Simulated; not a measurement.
Crystal: SnAu (Yuanjiangite).

```xyz
4
Lattice="4.3140 0.0000 0.0000 -2.1570 3.7360 0.0000 0.0000 0.0000 5.5120" Properties=species:S:1:pos:R:3 pbc="T T T"
Au    0.0000    0.0000    2.7560
Au    0.0000    0.0000    0.0000
Sn    2.1570    1.2453    4.1340
Sn    0.0000    2.4907    1.3780
```

Base run:

| Item | Value |
| --- | --- |
| Program | unnamed code |
| Functional | PBEsol |
| Potentials or basis | built-in PAW |
| Cutoff | 420 eV (not typed: the program's choice for these potentials) |
| k mesh | 7 × 7 × 5 |
| Occupations | fermi-dirac, width 0.05 eV |
| Spin | no spin polarisation |

Its results: band gap on the k mesh none (metal or under the smearing width); pressure 1.5 GPa.

Q: The run is repeated on the same cell with these changes: functional from PBEsol to revPBE. What comes out?

A: Band gap on the k mesh none (metal or under the smearing width); pressure 8.3 GPa.

revPBE binds less tightly than PBEsol, so the same cell stands under more pressure.

Caveats: spin-orbit coupling is left out, which moves the levels of the heavy elements; the PAW data sets come from PBE, with cores solved anew for the run's functional, which leaves a small shift of forces and pressure.

Wall-clock times with 4 atoms in the input: revPBE band structure, 4.3 s on 2 threads of AMD EPYC 9R45 (Zen 5); PBEsol band structure, 8 s on 2 threads of Intel Xeon Platinum 8488C (Sapphire Rapids). This isn't a like-for-like benchmark. The hosts were shared, and the program was a development build.
